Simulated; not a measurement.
TiS3:

```
Ti S
1.0
     4.94760    0.00000    0.00000
     0.00000    3.37870    0.00000
    -1.15954    0.00000    8.67071
Ti S
2 6
Direct
  0.71280 0.75000 0.84900
  0.28720 0.25000 0.15100
  0.11170 0.75000 0.32700
  0.88830 0.25000 0.67300
  0.23990 0.75000 0.94860
  0.76010 0.25000 0.05140
  0.53860 0.75000 0.32360
  0.46140 0.25000 0.67640
```

| Property | Result |
| --- | --- |
| Program | unnamed code |
| Task | relaxation of cell and atoms |
| Functional | BLYP |
| Dispersion | D4 |
| Potentials or basis | built-in PAW |
| Cutoff | 420 eV (not typed: the program's choice for these potentials) |
| k mesh | 5 × 6 × 3 |
| Occupations | fermi-dirac, width 0.05 eV |
| Spin | no spin polarisation |

At the start: volume 18.12 Å³/atom.

Task: How do energy, volume and symmetry change on relaxing?

Result: It ends after 6 steps and the volume is 18.46 Å³/atom (+1.9 %); space group P2_1/m (No. 11, to 0.05 Å).

Step by step:
| step | energy change (eV) | largest force (eV/Å) | volume (Å³) |
| --- | --- | --- | --- |
| 1 | 0.0000 | 0.8018 | 144.94 |
| 2 | -0.0721 | 0.2954 | 148.87 |
| 3 | -0.0896 | 0.1574 | 148.18 |
| 4 | -0.0931 | 0.0263 | 147.54 |
| 5 | -0.0932 | 0.0038 | 147.70 |
| 6 | -0.0936 | 0.0038 | 147.70 |

Final structure:
```
CELL_PARAMETERS angstrom
4.98839 0.00000 0.02709
0.00000 3.42282 0.00000
-1.12163 0.00000 8.64426
ATOMIC_POSITIONS crystal
Ti 0.71718 0.75000 0.84460
Ti 0.28282 0.25000 0.15540
S 0.11890 0.75000 0.33305
S 0.88110 0.25000 0.66695
S 0.23818 0.75000 0.94945
S 0.76182 0.25000 0.05055
S 0.53103 0.75000 0.32558
S 0.46897 0.25000 0.67442
```

Caveat: the plane-wave basis is chosen anew once the cell has moved, so the energies of steps on either side of that aren't comparable; the PAW data sets come from PBE, with cores solved anew for the run's functional, which leaves a small shift of forces and pressure.

Timing: the BLYP+D4 cell relaxation behind this (8 atoms in its input) took 21 s on 4 threads of Arm Neoverse V2, with a peak memory of 0.57 GiB. The command was `dft run input.yaml --threads 4 --pin off --max-ram 11264MiB --backend cpu --events-out ev --progress --plain --runs-dir out`. The host was shared, so the time is rough. The program was a development build.
